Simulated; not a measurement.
NaIn: levels along high-symmetry lines

```
Na In
1.0
     0.00000    3.66600    3.66600
     3.66600    0.00000    3.66600
     3.66600    3.66600    0.00000
Na In
2 2
Cartesian
  0.0000 0.0000 0.0000
  1.8330 1.8330 1.8330
  3.6660 3.6660 3.6660
  5.4990 5.4990 5.4990
```

Atom numbers follow the list: Na1, Na2, In3, In4.

The cell is COD entry 1538895, as deposited and not checked against the literature; nothing was relaxed.

No spin–orbit coupling, which matters for the heavy atoms here.

Method: DFT, PBE, all-electron LAPW, scalar-relativistic.

The runs use a Γ-centred 9×9×9 k mesh, Fermi–Dirac smearing of 0.08 eV, basis error target 1 meV/atom, no spin polarisation.

Points in fractions of the reciprocal vectors of this cell: Γ (0, 0, 0), X (0.5, 0, 0.5), U (0.625, 0.25, 0.625), K (0.375, 0.375, 0.75), L (0.5, 0.5, 0.5), W (0.5, 0.25, 0.75). The path joins them by straight lines in the order Γ–X–U–K–Γ–L–W–X; legs that retrace an earlier one aren't tabulated. Energies are in eV from the Fermi level.

(1) Is there a gap?

(2) List the levels between -20 and 3 eV at the symmetry points.

Results:

(1) none: bands cross the Fermi level, a metal.

(2) 
Γ: -14.70 (×3), -14.67 (×2), -14.46 (×3), -14.44 (×2), -8.08, -0.61, 0.61 (×3), 1.44 (×3)
X: -14.73 (×2), -14.66 (×2), -14.55 (×2), -14.49 (×2), -14.41 (×2), -5.57 (×2), -1.73 (×2), -0.11 (×2)
U: -14.75, -14.73, -14.65, -14.59, -14.57, -14.55, -14.55, -14.50, -14.40, -14.39, -5.84, -5.20, -2.80, -1.42, 0.17, 2.19
K: -14.75, -14.73, -14.65, -14.59, -14.57, -14.55, -14.55, -14.50, -14.40, -14.39, -5.84, -5.20, -2.80, -1.42, 0.17, 2.19
L: -14.72 (×2), -14.69, -14.63 (×2), -14.49 (×2), -14.48, -14.42 (×2), -6.67, -4.88, -0.51 (×2), -0.42, 1.98 (×2)
W: -14.75 (×2), -14.61 (×2), -14.56 (×2), -14.53 (×2), -14.39 (×2), -5.49 (×2), -2.48 (×2), 2.27 (×2), 2.77 (×2)

Cost: the run behind this (4 atoms in its input) needed 51 s of wall time on one thread (processor not recorded). The command was `dft run input.yaml --threads 1 --pin off --max-ram 3072MiB --backend cpu --events-out ev --progress --plain --runs-dir out`. The program was a development build.
